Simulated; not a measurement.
Set up this calculation, as the native input.

- Task: projected density of states
- Functional: PBEsol
- Potentials or basis: built-in PAW
- Cutoff: 420 eV (not typed: the program's choice for these potentials)
- k mesh: 8 × 7 × 4
- Occupations: fermi-dirac, width 0.05 eV
- Spin: no spin polarisation

Crystal: TiClO.

```
Ti Cl O
1.0
     3.38000    0.00000    0.00000
     0.00000    3.79000    0.00000
     0.00000    0.00000    8.03000
Ti Cl O
2 2 2
Direct
  0.50000 0.00000 0.87800
  0.00000 0.50000 0.12200
  0.00000 0.00000 0.68000
  0.50000 0.50000 0.32000
  0.00000 0.00000 0.06500
  0.50000 0.50000 0.93500
```

The input as run:

input.yaml

```yaml
crystal:
  lattice:
    - [3.38, 0.0, 0.0]
    - [0.0, 3.79, 0.0]
    - [0.0, 0.0, 8.03]
  atoms:
    - { symbol: Ti, position: [0.5, 0.0, 0.878] }
    - { symbol: Ti, position: [0.0, 0.5, 0.122] }
    - { symbol: Cl, position: [0.0, 0.0, 0.68] }
    - { symbol: Cl, position: [0.5, 0.5, 0.32] }
    - { symbol: O, position: [0.0, 0.0, 0.065] }
    - { symbol: O, position: [0.5, 0.5, 0.935] }
hamiltonian:
  xc: pbesol
  pseudopotentials: { kind: paw }
kpoints:
  mp_grid: { grid: [8, 7, 4] }
scf:
  occupations: { method: fermi_dirac, width: 0.05 }
  n_extra_bands: 15
output:
  forces: true
  stress: true
  eigenvalues: true
  dos: { projected: true, de: 0.05, nscf_kmesh: { grid: [12, 11, 6] } }
```

Potentials or basis: built-in PAW.

Command:

```sh
$ dft run input.yaml --threads 2 --pin off --max-ram 5632MiB --backend cpu --events-out ev --progress --plain --runs-dir out
```

It gave:

```json
{
  "Pressure": "-1.8 GPa",
  "Largest force": "1.836 eV/Å",
  "Band gap on the k mesh": "none (metal or under the smearing width)",
  "Density of states at the Fermi level": "4.46 states/eV per cell"
}
```

Caveat: the cell's inner coordinates are idealised or old, which leaves forces on the atoms; this functional lacks dispersion, which binds the layers, so the pressure and a relaxed spacing across them are unreliable; semilocal functionals often make such compounds metallic where correlation or magnetic order opens a gap, which also shifts bond lengths; the PAW data sets come from PBE, with cores solved anew for the run's functional, which leaves a small shift of forces and pressure; the density of states is complete only up to the lowest level of the last band computed.

It took 25 s on 2 threads of Arm Neoverse V1, with other jobs on the host, peak memory 0.56 GiB.
